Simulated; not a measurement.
# Sr3As2O8 — ⁸⁷Sr nuclear quadrupole resonance

Cell: a computed structure from the Materials Project (it need not be an observed phase), atoms as given.

```cif
data_Sr3As2O8
_symmetry_space_group_name_H-M 'R-3m:H'
_symmetry_Int_Tables_number 166
_cell_length_a 5.5967
_cell_length_b 5.5967
_cell_length_c 20.0986
_cell_angle_alpha 90.000
_cell_angle_beta 90.000
_cell_angle_gamma 120.000
loop_
_atom_site_label
_atom_site_type_symbol
_atom_site_symmetry_multiplicity
_atom_site_Wyckoff_symbol
_atom_site_fract_x
_atom_site_fract_y
_atom_site_fract_z
Sr1 Sr 3 a 0.0000 0.0000 0.0000
Sr2 Sr 6 c 0.0000 0.0000 0.2030
As As 6 c 0.0000 0.0000 0.5937
O6 O 18 h 0.8346 0.1654 0.4345
O8 O 6 c 0.0000 0.0000 0.6775
```

One atom of each set is listed; the run and its k-mesh use a cell of 13 atoms with edges of 7.44, 7.44, 7.44 Å.

Method: Kohn–Sham DFT, r2SCAN, plane waves and PAW, scalar-relativistic, 500 eV cutoff, Γ-centred 5×5×5 k-points, Fermi–Dirac smearing 0.02 eV.

⁸⁷Sr: I = 9/2, Q = 305.0 mb (year-2017 value). Static lattice, zero field.

Q: At which frequencies do the ⁸⁷Sr NQR lines lie?

A: For I = 9/2 and η = 0 the lines are |C_Q|/24 times 1, 2, 3 and 4; η shifts the lowest up most.

```json
{"site": "Sr1", "atoms": "1", "V_zz (10²¹ V/m²)": "-11.48", "C_Q (MHz)": "-84.6", "η": "0.00", "line frequencies (MHz)": "3.53, 7.05, 10.6, 14.1"}
{"site": "Sr2", "atoms": "2", "V_zz (10²¹ V/m²)": "-7.84", "C_Q (MHz)": "-57.8", "η": "0.00", "line frequencies (MHz)": "2.41, 4.82, 7.23, 9.63"}
```

An axis of threefold or higher order runs through Sr1 and Sr2, so V_zz lies along it and η is zero.

The largest force is 0.3 eV/Å, so the atoms aren't at the calculated equilibrium and relaxing them would move these values. Without spin–orbit coupling (the program notes it for Sr) the gradients can shift by some per cent, and by up to a factor of two, as the program warns.

Time and hardware: the run behind this (13 atoms in its input) needed 17 s of wall time on one thread of AMD EPYC 9R45 (Zen 5). Command: `dft run input.yaml --threads 1 --pin off --max-ram 2560MiB --backend cpu --events-out ev --progress --plain --runs-dir out`. The host was shared with other jobs. The program was a development build.
